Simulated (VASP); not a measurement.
# Zn4Cu11Sn5S20 (a cell with a defect) in VASP: relaxation of the atoms with PBE

Aim: the relaxation of the atoms of Zn4Cu11Sn5S20 (a cell with a defect) with PBE.

All numbers are computed with VASP 6.6.1; they aren't measurements. Logs are shortened: lines on timing, memory, paths and dates and some standing lists are left out, and cuts for length are marked.

## Step 1: Starting point

The cell holds a defect, 40 atoms: a = 10.236 Å, b = 10.236 Å, c = 10.236 Å, α = 106.56°, β = 106.56°, γ = 115.46°.

## Step 2: Relaxation of the atoms, PBE

File INCAR:

```
PREC     = Normal         # precision mode
ENCUT    = 450            # plane-wave cutoff, eV
EDIFF    = 1E-6           # SCF threshold, eV
ISMEAR   = 1              # smearing method
SIGMA    = 0.1            # smearing width, eV
LREAL    = Auto         
LASPH    = True           # aspherical terms in the spheres
NELM     = 80             # most SCF steps
ALGO     = Normal         # electronic algorithm
ISIF     = 2              # what is computed and relaxed
LWAVE    = False          # write WAVECAR
LCHARG   = False          # write CHGCAR
GGA      = PE             # functional
IBRION   = 2              # ionic algorithm
NSW      = 70             # ionic steps
EDIFFG   = -0.025         # ionic threshold
ICORELEVEL= 1            
ISYM     = 0            
LUSENCCL = False
```

File KPOINTS:

```
Automatic mesh
0
Gamma
  3 3 3
```

File POSCAR:

```
Zn4Cu11Sn5S20
1.0
   -2.7369820000      8.2109460000     -5.4646820000
    2.7369820000     -8.2109460000     -5.4646820000
   -8.2109460000     -2.7369820000      5.4646820000
Cu Zn Sn S
11 4 5 20
Direct
    0.7500000000      0.2500000000      0.5000000000
    0.2000000000      0.6000000000      0.8000000000
    0.6000000000      0.8000000000      0.4000000000
    0.4000000000      0.2000000000      0.6000000000
    0.8000000000      0.4000000000      0.2000000000
    0.0000000000      0.0000000000      0.0000000000
    0.0500000000      0.1500000000      0.7000000000
    0.4500000000      0.3500000000      0.3000000000
    0.2500000000      0.7500000000      0.5000000000
    0.6500000000      0.9500000000      0.1000000000
    0.8500000000      0.5500000000      0.9000000000
    0.1500000000      0.4500000000      0.1000000000
    0.9500000000      0.8500000000      0.3000000000
    0.3500000000      0.0500000000      0.9000000000
    0.5500000000      0.6500000000      0.7000000000
    0.7000000000      0.1000000000      0.8000000000
    0.1000000000      0.3000000000      0.4000000000
    0.9000000000      0.7000000000      0.6000000000
    0.3000000000      0.9000000000      0.2000000000
    0.5000000000      0.5000000000      0.0000000000
    0.4128664000      0.0207992000      0.6922406000
    0.8128664000      0.2207992000      0.2922406000
    0.6128664000      0.6207992000      0.4922406000
    0.0128664000      0.8207992000      0.0922406000
    0.2128664000      0.4207992000      0.8922406000
    0.2793742000      0.5871336000      0.6079328000
    0.6793742000      0.7871336000      0.2079328000
    0.4793742000      0.1871336000      0.4079328000
    0.8793742000      0.3871336000      0.0079328000
    0.0793742000      0.9871336000      0.8079328000
    0.1285586000      0.1206258000      0.5077594000
    0.5285586000      0.3206258000      0.1077594000
    0.3285586000      0.7206258000      0.3077594000
    0.7285586000      0.9206258000      0.9077594000
    0.9285586000      0.5206258000      0.7077594000
    0.7792008000      0.0714414000      0.5920672000
    0.1792008000      0.2714414000      0.1920672000
    0.9792008000      0.6714414000      0.3920672000
    0.3792008000      0.8714414000      0.9920672000
    0.5792008000      0.4714414000      0.7920672000
```

Potentials or basis: VASP PAW PBE potentials, release 64 (Cu, Zn, Sn_d, S).

Started as:

```
> cat potpaw_PBE.64/Cu/POTCAR potpaw_PBE.64/Zn/POTCAR potpaw_PBE.64/Sn_d/POTCAR potpaw_PBE.64/S/POTCAR > POTCAR
> mpirun -np 1 vasp_std > vasp.out
```

OUTCAR:

```text
PREC = Normal
   ENCUT = 450
   EDIFF = 1E-6
   ISMEAR = 1
   LREAL = Auto
   LASPH = True
   NELM = 80
   ISIF = 2
   GGA = PE
   IBRION = 2
   NSW = 70
   EDIFFG = -0.025
   ISYM = 0

 ion  position               nearest neighbor table
   1  0.750  0.250  0.500-  28 2.37  22 2.37  35 2.37  36 2.37
   2  0.200  0.600  0.800-  26 2.32  35 2.32  39 2.32  25 2.32
   3  0.600  0.800  0.400-  27 2.32  23 2.32  36 2.32  33 2.32
   4  0.400  0.200  0.600-  31 2.32  40 2.32  21 2.32  28 2.32
   5  0.800  0.400  0.200-  22 2.32  38 2.32  32 2.32  29 2.32
   6  0.000  0.000  0.000-  24 2.32  30 2.32  37 2.32  34 2.32
[... 32 lines left out ...]
  39  0.379  0.871  0.992-  10 2.32   2 2.32  14 2.37  19 2.47
  40  0.579  0.471  0.792-  11 2.32   4 2.32  15 2.37  20 2.47

IMPORTANT INFORMATION: All symmetrisations will be switched off!
NOSYMM: (Re-)initialisation of all symmetry stuff for point group C_1.

----------------------------------------------------------------------------------------

                                     Primitive cell

  volume of cell :     818.7264

  direct lattice vectors                    reciprocal lattice vectors
    -2.736982000  8.210946000 -5.464682000    -0.073073188  0.036536594 -0.091496632
     2.736982000 -8.210946000 -5.464682000    -0.036536594 -0.073073188 -0.091496632
    -8.210946000 -2.736982000  5.464682000    -0.109609782 -0.036536594  0.000000000

  length of vectors
    10.235890486 10.235890486 10.235890486     0.122663145  0.122663145  0.115538855

  position of ions in fractional coordinates (direct lattice)
     0.750000000  0.250000000  0.500000000
     0.200000000  0.600000000  0.800000000
     0.600000000  0.800000000  0.400000000
     0.400000000  0.200000000  0.600000000
     0.800000000  0.400000000  0.200000000
     0.000000000  0.000000000  0.000000000
[... 32 lines left out ...]
     0.379200800  0.871441400  0.992067200
     0.579200800  0.471441400  0.792067200

  ion indices of the primitive-cell ions
   primitive index   ion index
                 1           1
                 2           2
                 3           3
                 4           4
                 5           5
                 6           6
[... 32 lines left out ...]
                39          39
                40          40

----------------------------------------------------------------------------------------

 KPOINTS: Automatic mesh

Automatic generation of k-mesh.
 Grid dimensions read from file:
 generate k-points for:    3    3    3

 Generating k-lattice:

  Cartesian coordinates                     Fractional coordinates (reciprocal lattice)
    -0.024357729  0.012178865 -0.030498877     0.333333333 -0.000000000  0.000000000
    -0.012178865 -0.024357729 -0.030498877    -0.000000000  0.333333333  0.000000000
    -0.036536594 -0.012178865  0.000000000     0.000000000  0.000000000  0.333333333

  Length of vectors
     0.040887715  0.040887715  0.038512952

  Shift w.r.t. Gamma in fractional coordinates (k-lattice)
     0.000000000  0.000000000  0.000000000

 Subroutine IBZKPT returns following result:
 ===========================================

 Found     14 irreducible k-points:

 Following reciprocal coordinates:
            Coordinates               Weight
  0.000000  0.000000  0.000000      1.000000
  0.333333  0.000000  0.000000      2.000000
  0.333333  0.000000 -0.333333      2.000000
  0.000000  0.333333 -0.333333      2.000000
  0.000000  0.333333  0.000000      2.000000
  0.333333  0.333333  0.000000      2.000000
 -0.333333  0.000000 -0.333333      2.000000
  0.333333  0.333333  0.333333      2.000000
  0.000000 -0.333333 -0.333333      2.000000
 -0.333333  0.333333  0.000000      2.000000
  0.000000  0.000000  0.333333      2.000000
 -0.333333  0.333333  0.333333      2.000000
  0.333333 -0.333333  0.333333      2.000000
 -0.333333 -0.333333  0.333333      2.000000
   k-points           NKPTS =     14   k-points in BZ     NKDIM =     14   number of bands    NBANDS=    215
   number of dos      NEDOS =    301   number of ions     NIONS =     40
   total plane-waves  NPLWV = 157464
   dimension x,y,z NGX =    54 NGY =   54 NGZ =   54
   dimension x,y,z NGXF=   108 NGYF=  108 NGZF=  108
   ions per type =              11   4   5  20
   NGX,Y,Z   is equivalent  to a cutoff of   8.77,  8.77,  8.77 a.u.
   NGXF,Y,Z  is equivalent  to a cutoff of  17.54, 17.54, 17.54 a.u.
 SYSTEM =  unknown system
   PREC   = normal    normal or accurate (medium, high low for compatibility)
   ISTART =      0    job   : 0-new  1-cont  2-samecut
   ICHARG =      2    charge: 1-file 2-atom 10-const
   ISPIN  =      1    spin polarized calculation?
   LNONCOLLINEAR =      F non collinear calculations
   LSORBIT =      F    spin-orbit coupling
   LASPH  =      T    aspherical Exc in radial PAW
   ENCUT  =  450.0 eV  33.07 Ry    5.75 a.u.  17.70 17.70 17.70*2*pi/ulx,y,z
   NELM   =     80;   NELMIN=  2; NELMDL= -5     # of ELM steps
   EDIFF  = 0.1E-05   stopping-criterion for ELM
   LREAL  =      T    real-space projection
   EDIFFG = -.3E-01   stopping-criterion for IOM
   NSW    =     70    number of steps for IOM
   IBRION =      2    ionic relax: 0-MD 1-quasi-New 2-CG
   NFREE  =      1    steps in history (QN), initial steepest desc. (CG)
   ISIF   =      2    stress and relaxation
   ISYM   =      0    0-nonsym 1-usesym 2-fastsym
   POTIM  = 0.5000    time-step for ionic-motion
   TEBEG  =    0.0;   TEEND  =   0.0 temperature during run
   PSTRESS=    0.0 pullay stress
   NELECT =     359.0000    total number of electrons
   NUPDOWN=      -1.0000    fix difference up-down
   EMIN   =  10.00;   EMAX   =-10.00  energy-range for DOS
   EFERMI =   0.00;   METHOD = LEGACY
   ISMEAR =     1;   SIGMA  =   0.10  broadening in eV -4-tet -1-fermi 0-gaus
   EFERMI_NEDOS =   21; number of points for ismear=-14 and -15
   IALGO  =     38    algorithm
   IMIX   =      4    mixing-type and parameters
     AMIX     =   0.40;   BMIX     =  1.00
     AMIX_MAG =   1.60;   BMIX_MAG =  1.00
  volume/ion in A,a.u.               =      20.47       138.13
  Fermi-wavevector in a.u.,A,eV,Ry     =   1.243732  2.350312 21.046426  1.546869
  Thomas-Fermi vector in A             =   2.378030
   LORBIT       =      0    0 simple, 1 ext, 2 COOP (PROOUT), +10 PAW based schemes
   GGA     = PE    functional components
   LHFCALC =     F    Hartree Fock is set to
   AEXX    =    0.0000 exact exchange contribution
   IVDW    =     0    specifies the selected vdW correction
   LEPSILON=     F    determine dielectric tensor
   LRPA    =     F    only Hartree local field effects (RPA)
 conjugate gradient relaxation of ions
 non-spin polarized calculation
 Methfessel and Paxton  Order N= 1 SIGMA  =   0.10
  energy-cutoff  :      450.00
  volume of cell :      818.73
 maximum number of plane-waves:     17771
   NGX = 35   NGY = 35   NGZ = 35

--------------------------------------- Ionic step        1  -------------------------------------------

 number of electron     358.9999964 magnetization

 Free energy of the ion-electron system (eV)
  ---------------------------------------------------
  ext. energy  EPLUGINS =         0.00000000
  ---------------------------------------------------
  free energy    TOTEN  =      -164.56296994 eV

  energy without entropy =     -164.56771145  energy(sigma->0) =     -164.56455044

------------------------ aborting loop because EDIFF is reached ----------------------------------------

  FORCE on cell =-STRESS in cart. coord.  units (eV):
  Direction    XX          YY          ZZ          XY          YZ          ZX
  --------------------------------------------------------------------------------------
  -------------------------------------------------------------------------------------
  Total       -2.7347199     -2.7304208     -2.6060460     -0.0030700     -0.0013087     -0.0059398
  in kB       -5.3516126     -5.3431996     -5.0998088     -0.0060078     -0.0025611     -0.0116236
  external PRESSURE =      -5.2648737 kB  Pullay stress =       0.0000000 kB
[... 503 lines left out ...]
  energy  without entropy=     -164.6382889107  energy(sigma->0) =     -164.63441772

--------------------------------------- Ionic step        8  -------------------------------------------

 number of electron     359.0000000 magnetization

 Free energy of the ion-electron system (eV)
  ---------------------------------------------------
  ext. energy  EPLUGINS =         0.00000000
  ---------------------------------------------------
  free energy    TOTEN  =      -164.63320466 eV

  energy without entropy =     -164.63901479  energy(sigma->0) =     -164.63514137

 the core state eigenenergies are
   1-  1s  -8843.0784  2s  -1055.3521  2p   -909.8131  3s   -107.1852  3p    -64.5692

   2-  1s  -8842.9753  2s  -1055.2400  2p   -909.7014  3s   -107.1114  3p    -64.4998

   3-  1s  -8842.9750  2s  -1055.2398  2p   -909.7012  3s   -107.1112  3p    -64.4996

   4-  1s  -8842.9753  2s  -1055.2401  2p   -909.7015  3s   -107.1114  3p    -64.4998

   5-  1s  -8842.9755  2s  -1055.2403  2p   -909.7016  3s   -107.1115  3p    -64.4999

   6-  1s  -8842.9496  2s  -1055.2137  2p   -909.6750  3s   -107.0932  3p    -64.4827
[... 13 lines left out ...]
  13-  1s  -9516.5917  2s  -1150.1061  2p   -995.7586  3s   -121.2565  3p    -75.4259

  14-  1s  -9516.5917  2s  -1150.1061  2p   -995.7586  3s   -121.2565  3p    -75.4259

  15-  1s  -9516.5917  2s  -1150.1061  2p   -995.7586  3s   -121.2565  3p    -75.4259

  16-  1s -28998.7240  2s  -4370.1936  2p  -3921.8136  3s   -836.4688  3p   -690.0161
       3d   -464.7228  4s   -125.4580  4p    -81.2451
  17-  1s -28998.7240  2s  -4370.1937  2p  -3921.8136  3s   -836.4688  3p   -690.0161
       3d   -464.7228  4s   -125.4580  4p    -81.2451
  18-  1s -28998.7240  2s  -4370.1936  2p  -3921.8136  3s   -836.4688  3p   -690.0161
       3d   -464.7227  4s   -125.4580  4p    -81.2451
  19-  1s -28998.7240  2s  -4370.1936  2p  -3921.8136  3s   -836.4688  3p   -690.0161
       3d   -464.7228  4s   -125.4580  4p    -81.2451
  20-  1s -28998.8078  2s  -4370.2770  2p  -3921.8970  3s   -836.5511  3p   -690.0984
       3d   -464.8051  4s   -125.5385  4p    -81.3254
  21-  1s  -2395.3349  2s   -201.3446  2p   -146.1225
  22-  1s  -2395.3163  2s   -201.2963  2p   -146.0769
  23-  1s  -2395.3581  2s   -201.3670  2p   -146.1449
  24-  1s  -2395.3573  2s   -201.3667  2p   -146.1446
  25-  1s  -2395.3853  2s   -201.3935  2p   -146.1716
  26-  1s  -2395.3350  2s   -201.3446  2p   -146.1225
[... 12 lines left out ...]
  39-  1s  -2395.3581  2s   -201.3670  2p   -146.1450
  40-  1s  -2395.3854  2s   -201.3935  2p   -146.1716

 E-fermi :   4.5649     XC(G=0):  -9.6849

 val. band max:        4.5569891699   @ k =   0.0000   0.0000   0.3333
 cond. band min:       4.6502785297   @ k =   0.3333   0.0000   0.0000
 fundamental gap:      0.0932893598
 Fermi energy:         4.5648988720

 k-point     1 :       0.0000    0.0000    0.0000
  band No.  band energies     occupation
      1     -17.5937      2.00000
      2     -17.5901      2.00000
      3     -17.5901      2.00000
      4     -17.5235      2.00000
      5     -17.5202      2.00000
      6     -17.5164      2.00000
[... 2705 lines left out ...]
    190       7.6049      0.00000
    191       7.6055      0.00000
 [bands above 191 left out]

------------------------ aborting loop because EDIFF is reached ----------------------------------------

  FORCE on cell =-STRESS in cart. coord.  units (eV):
  Direction    XX          YY          ZZ          XY          YZ          ZX
  --------------------------------------------------------------------------------------
  -------------------------------------------------------------------------------------
  Total       -2.9893365     -2.9851498     -2.9741799     -0.0030620     -0.0026812     -0.0047317
  in kB       -5.8498754     -5.8416824     -5.8202152     -0.0059920     -0.0052469     -0.0092596
  external PRESSURE =      -5.8372576 kB  Pullay stress =       0.0000000 kB
[... 55 lines left out ...]
  FREE ENERGIE OF THE ION-ELECTRON SYSTEM (eV)
  ---------------------------------------------------
  free  energy   TOTEN  =      -164.6332046578 eV

  energy  without entropy=     -164.6390147905  energy(sigma->0) =     -164.63514137

 reached required accuracy - stopping structural energy minimisation
```

Wall time 49 min (1 × NVIDIA H100 80GB with 1 thread of AMD EPYC 7R13 (Zen 3), shared host); peak memory 2.2 GiB.

Results:

```yaml
Free_energy: -164.6332 eV
Energy_gained_by_relaxing: 1.8 meV/atom
Ionic_steps: 8
Pressure_after_relaxing: -0.6 GPa
Largest_force_after_relaxing: 0.015 eV/Å
Band_gap_on_the_k_mesh: none (metal or under the smearing width)
```

Forces on the atoms (eV/Å):
```
Cu   0.000  0.000  0.000
Cu  -0.001 -0.004  0.000
Cu  -0.004  0.001  0.000
Cu   0.004 -0.001  0.000
Cu   0.001  0.004  0.000
Cu   0.000  0.000  0.000
Cu   0.009 -0.008  0.000
Cu  -0.009  0.008  0.000
Cu   0.000  0.000  0.000
Cu  -0.008 -0.009  0.000
Cu   0.008  0.009  0.000
Zn  -0.008 -0.007 -0.005
Zn  -0.007  0.008  0.004
Zn   0.008  0.007 -0.004
Zn   0.007 -0.008  0.004
Sn   0.015 -0.002 -0.001
Sn  -0.002 -0.015  0.001
Sn   0.002  0.015  0.001
Sn  -0.015  0.002 -0.001
Sn   0.000  0.000  0.000
S    0.006 -0.008 -0.008
S    0.005  0.005 -0.004
S    0.004  0.004  0.004
S   -0.005 -0.003  0.008
S    0.001  0.007  0.000
S   -0.008 -0.006  0.008
S    0.007 -0.001  0.000
S    0.005 -0.005  0.004
S    0.004 -0.004 -0.004
S   -0.003  0.005 -0.008
S   -0.004 -0.004  0.004
S   -0.001 -0.007  0.000
S   -0.006  0.008 -0.008
S    0.005  0.003  0.008
S   -0.005 -0.004 -0.005
S   -0.005  0.005  0.005
S    0.003 -0.003 -0.006
S    0.008  0.006  0.008
S   -0.004  0.004 -0.004
S   -0.007  0.001  0.000
```

The path:
```tsv
step	energy change (eV)	largest force (eV/Å)	pressure (GPa)
1	0.0000	0.3232	-0.53
2	-0.0334	0.2229	-0.57
3	-0.0465	0.2280	-0.59
4	-0.0629	0.0775	-0.59
5	-0.0666	0.0595	-0.60
6	-0.0666	0.0703	-0.60
7	-0.0695	0.0349	-0.59
8	-0.0702	0.0152	-0.58
```

Final structure:
```
Cu Zn Sn S
1.0
    -2.73698    8.21095   -5.46468
     2.73698   -8.21095   -5.46468
    -8.21095   -2.73698    5.46468
Cu Zn Sn S
11 4 5 20
Cartesian
  -5.4740 2.7370 -2.7323
  -5.4592 -5.4975 0.0136
  -2.7605 -2.7517 -5.4783
  -5.4504 0.0147 -0.0137
  -2.7517 2.7605 -5.4510
  -8.2109 -2.7370 -5.4647
  -5.4563 -2.7547 2.7533
  -2.7546 0.0177 -2.7115
  -2.7370 -5.4740 -2.7323
  -0.0177 -2.7547 -8.2179
  -8.1933 0.0177 -2.7532
  0.0016 -2.7414 -2.7296
  -2.7414 -0.0016 -8.1998
  -8.2125 0.0044 2.7350
  -5.4695 -2.7354 -2.7350
  -8.1893 2.7648 -0.0222
  -2.7092 -2.7586 0.0222
  -5.5017 0.0216 -5.4425
  -0.0216 -5.5017 -5.4869
  -8.2109 -2.7370 0.0000
  -6.7584 1.3278 1.4066
  -4.0437 4.0268 -4.0199
  -4.0176 -1.4065 -4.0575
  1.4572 -6.8818 -4.0501
  -6.7505 -4.1524 1.4135
  -4.1462 -4.1895 -1.4066
  -1.4154 -1.4605 -6.8781
  -4.1841 1.3067 -1.4448
  -1.4066 4.0176 -6.8719
  -4.1449 -9.6681 -1.4145
  -4.1934 -1.3304 1.4072
  -1.4605 1.4154 -4.0512
  -1.4525 -4.0648 -4.0581
  -6.9311 -4.0661 -4.0501
  -6.9042 1.4472 -4.0199
  -6.7638 4.1672 -1.4448
  -1.3291 -1.2798 -1.4145
  -4.0648 1.4525 -6.8713
  -6.8044 -6.7545 -1.4072
  -6.7956 -1.2765 -1.4135
```

Levels at points of the mesh, in eV from the Fermi level:
```tsv
k point	band 177	band 178	band 179	band 180	band 181	band 182	band 183	band 184
(0.00, 0.00, 0.00)	-0.38	0.14	0.14	0.18	0.24	1.22	1.28	1.28
```

Core levels (eV, on the scale of the bands):
| atom | levels |
| --- | --- |
| 1 Cu | 1s -8843.1, 2s -1055.4, 2p -909.8, 3s -107.2, 3p -64.6 |
| 2 Cu | 1s -8843.0, 2s -1055.2, 2p -909.7, 3s -107.1, 3p -64.5 |
| 3 Cu | 1s -8843.0, 2s -1055.2, 2p -909.7, 3s -107.1, 3p -64.5 |
| 4 Cu | 1s -8843.0, 2s -1055.2, 2p -909.7, 3s -107.1, 3p -64.5 |
| 5 Cu | 1s -8843.0, 2s -1055.2, 2p -909.7, 3s -107.1, 3p -64.5 |
| 6 Cu | 1s -8842.9, 2s -1055.2, 2p -909.7, 3s -107.1, 3p -64.5 |

Caveat: the run has no spin polarisation.
